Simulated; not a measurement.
**Polymorphs of Ta₅Si₃**

Theory: DFT PBE, scalar-relativistic, plane waves, PAW. Settings: cutoff 420 eV, Γ-centred meshes no coarser than 0.19 Å⁻¹ for metals and 0.3 Å⁻¹ for insulators (2π included), Gaussian smearing.

All energies are static (0 K, no zero-point motion). Only the structures computed here compete, so a lower one can exist. The k mesh leaves about 4 meV/atom of noise in metals. Spin–orbit coupling is left out. No run is spin-polarised.

```csv
#,started from,space group,atoms,V (Å³/atom),ΔE (meV/atom),gap on mesh (eV)
1,database cell,I4/mcm (No. 140),16,16.0,0,0.00
2,database cell,P6_3/mcm (No. 193),16,16.2,110,0.00
```

The lowest structure: Space group I4/mcm (No. 140), tetragonal, a = 6.557 Å, c = 11.929 Å. Ta on Wyckoff site l (8 atoms of the primitive cell) has 5 Si at 2.61–2.72 Å and 1 Ta at 2.86 Å (next Ta at 3.03 Å); around Ta on Wyckoff site c (2 atoms of the primitive cell) lie 4 Si at 2.57 Å, 2 Si at 2.98 Å and 8 Ta at 3.03 Å; Si on Wyckoff site a (2 atoms of the primitive cell) has 8 Ta at 2.72 Å and 2 Ta at 2.98 Å; around Si on Wyckoff site h (4 atoms of the primitive cell) lie 1 Si at 2.41 Å and 8 Ta at 2.57–2.65 Å. Its energy against the elements is -0.62 eV/atom. Energies over the elements count from the lowest elemental structures computed at the same level, with no empirical corrections.

```xyz
16
Lattice="-3.2784 3.2784 5.9647 3.2784 -3.2784 5.9647 3.2784 3.2784 -5.9647" Properties=species:S:1:pos:R:3 pbc="T T T"
Ta    1.0798    4.3582    1.7919
Ta    2.1986    1.0798    1.7919
Ta    2.1986   -1.0798    7.7566
Ta    1.0798    2.1986    7.7566
Ta    1.0798    2.1986    4.1728
Ta    2.1986   -1.0798    4.1728
Ta    2.1986    1.0798   -1.7919
Ta    1.0798    4.3582   -1.7919
Ta    0.0000    0.0000    0.0000
Ta    0.0000    0.0000    5.9647
Si    0.0000    0.0000    2.9824
Si    0.0000    0.0000    8.9471
Si   -0.8532    2.4253    5.9647
Si    0.8532    2.4253    0.0000
Si    4.1316    0.8532    0.0000
Si    2.4253    0.8532    5.9647
```

The second: Space group P6_3/mcm (No. 193), hexagonal, a = 7.525 Å, c = 5.272 Å. Ta on Wyckoff site g (6 atoms of the primitive cell) has 3 Si at 2.60–2.70 Å, 2 Si at 2.87 Å and 10 Ta at 3.18–3.22 Å; Ta on Wyckoff site d (4 atoms of the primitive cell) has 2 Ta at 2.64 Å, 6 Si at 2.66 Å and 6 Ta at 3.18 Å; Si is coordinated by 7 Ta at 2.60–2.70 Å, 2 Ta at 2.87 Å and 2 Si at 3.07 Å.

Time and hardware: 6 of the runs behind this took 1.4 s to 6.6 min of wall time each (median 2.4 min), on 1 to 4 threads of various Arm Neoverse and Intel Xeon processors (where recorded). Some hosts were shared, and the program was a development build.
